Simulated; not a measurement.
Bands of TiOs

```
Ti Os
1.0
     3.08000    0.00000    0.00000
     0.00000    3.08000    0.00000
     0.00000    0.00000    3.08000
Ti Os
1 1
Direct
  0.50000 0.50000 0.50000
  0.00000 0.00000 0.00000
```

Atom numbers follow the list: Ti1, Os2.

The cell comes from COD entry 1537945, which wasn't checked; take it as a given geometry.

No spin–orbit coupling, which matters for the heavy atoms here.

These are results of an electronic-structure code, DFT, r2SCAN, all-electron LAPW, scalar-relativistic, not measurements.

Numerical set-up: a Γ-centred 11×11×11 k mesh, Fermi–Dirac smearing of 0.05 eV, basis error target 0.25 meV/atom, no spin polarisation.

Points in fractions of the reciprocal vectors of this cell: Γ (0, 0, 0), X (0, 0.5, 0), M (0.5, 0.5, 0), R (0.5, 0.5, 0.5). The path joins them by straight lines in the order Γ–X–M–Γ–R–X–R–M; legs that retrace an earlier one aren't tabulated. Energies are in eV from the Fermi level.

Q: Metal or insulator at this level of theory?

A: No gap opens: metallic or semimetallic.

Q: Tabulate bands 28 to 35, counted from the lowest band of the run, along the path.

A: 
```
k (1/Å)  point  band 28  band 29  band 30  band 31  band 32  band 33  band 34  band 35
   0.00      Γ    -5.48    -5.48    -1.46    -1.46    -1.46     2.07     2.07     3.77
   0.20           -5.37    -5.31    -1.51    -1.51    -1.38     1.84     2.15     3.30
   0.41           -5.05    -4.85    -1.62    -1.62    -1.14     1.21     2.35     2.36
   0.61           -4.57    -4.26    -1.74    -1.74    -0.79     0.36     1.49     1.49
   0.82           -4.04    -3.77    -1.82    -1.82    -0.45    -0.42     0.89     0.89
   1.02      X    -3.77    -3.61    -1.85    -1.85    -0.83    -0.24     0.68     0.68
   1.22           -3.85    -3.69    -2.06    -1.92    -1.02    -0.25     0.74     1.51
   1.43           -4.47    -3.24    -2.51    -1.99    -1.52     0.70     0.90     2.52
   1.63           -5.09    -2.97    -2.75    -2.15    -0.68     1.08     1.55     2.66
   1.84           -5.50    -3.28    -3.23    -0.60     0.26     1.23     2.12     2.29
   2.04      M    -5.65    -3.39    -3.39     0.76     0.76     1.27     1.41     2.32
   2.33           -5.32    -3.23    -3.01    -0.98    -0.63     1.28     2.04     2.28
   2.62           -4.62    -2.82    -2.80    -2.14    -1.96     0.81     1.68     2.23
   2.91           -4.70    -4.26    -2.21    -2.05    -0.93     1.32     1.45     1.54
   3.19           -5.24    -5.17    -1.68    -1.58    -1.19     1.81     2.08     2.69
   3.48      Γ    -5.48    -5.48    -1.46    -1.46    -1.46     2.07     2.07     3.77
   3.84           -5.07    -5.07    -1.75    -1.75    -1.06     1.91     1.91     1.95
   4.19           -4.02    -4.02    -2.54    -2.54    -2.11     1.88     1.92     1.92
   4.54           -3.67    -3.46    -3.46    -2.71    -2.71     1.91     1.91     2.58
   4.90           -3.89    -3.89    -2.37    -1.93    -1.93     1.66     1.66     3.05
   5.25      R    -4.01    -4.01    -1.67    -1.67    -1.67     1.53     1.53     3.23
   5.54           -3.95    -3.90    -2.27    -2.03    -1.43     1.56     1.64     3.05
   5.83           -3.87    -3.73    -3.16    -2.73    -1.17     1.61     1.63     2.44
   6.11           -4.44    -3.32    -3.28    -2.59    -1.27     1.27     1.38     1.72
   6.40           -3.97    -3.66    -2.55    -1.61    -1.43     0.09     0.86     1.63
   6.69      X    -3.77    -3.61    -1.85    -1.85    -0.83    -0.24     0.68     0.68
   8.13      R    -4.01    -4.01    -1.67    -1.67    -1.67     1.53     1.53     3.23
   8.34           -3.95    -3.95    -2.29    -1.52    -1.52     1.52     1.60     3.13
   8.54           -3.81    -3.81    -3.55    -1.07    -1.07     1.49     1.58     2.87
   8.75           -4.74    -3.62    -3.62    -0.39    -0.39     1.45     1.45     2.59
   8.95           -5.51    -3.45    -3.45     0.36     0.36     1.32     1.42     2.39
   9.15      M    -5.65    -3.39    -3.39     0.76     0.76     1.27     1.41     2.32
```

Run time: the run behind this (2 atoms in its input) took 28 s on one thread (processor not recorded). The program was a development build.
